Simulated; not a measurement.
NaFeO2:

```
Fe Na O
1.0
     1.50900    0.87122    5.33705
    -1.50900    0.87122    5.33705
     0.00000   -1.74245    5.33705
Fe Na O
1 1 2
Direct
  0.50000 0.50000 0.50000
  0.00000 0.00000 0.00000
  0.23486 0.23486 0.23486
  0.76514 0.76514 0.76514
```

The cell is a database's computed one.

Base run:

* Program: an electronic-structure code
* Functional: PBE
* Potentials or basis: built-in PAW
* Cutoff: 420 eV (not typed: the program's choice for these potentials)
* k mesh: 9 × 9 × 9
* Occupations: fermi-dirac, width 0.05 eV
* Spin: collinear spin, ferromagnetic start
* Starting moments: [6.0, 0.0, 0.0, 0.0] μB
* Fixed moment: 6 μB

Its results: pressure 22.2 GPa; site moments Fe +3.86; Na +0.06; O +0.67 μB; largest force 0.506 eV/Å.

Question: The run is repeated on the same cell with these changes: fixed moment from 6 μB to 0.8 μB; moments at the start from [6.0, 0.0, 0.0, 0.0] to [0.8, 0.0, 0.0, 0.0]. What comes out?

Answer: Pressure -13.9 GPa; site moments Fe +0.75; Na +0.00; O -0.01 μB; largest force 1.558 eV/Å.

Caveats: the total moment is fixed, so each spin has its own Fermi level; a cell with one magnetic atom can't hold antiferromagnetic order, which such compounds often take; the thresholds are loose for stress; forces of over 1 eV/Å show positions far from the minimum, so gaps and moduli don't describe the material at rest (some runs).

Cost: of two timed runs behind this (PBE single point; inputs of 4 atoms), the shorter took 6.5 s of wall time and the longer 11 s, on 2 threads of Arm Neoverse V1. Launch command: `dft run input.yaml --threads 2 --pin off --max-ram 5632MiB --backend cpu --events-out ev --progress --plain --runs-dir out`. The hosts were shared, and the program was a development build.
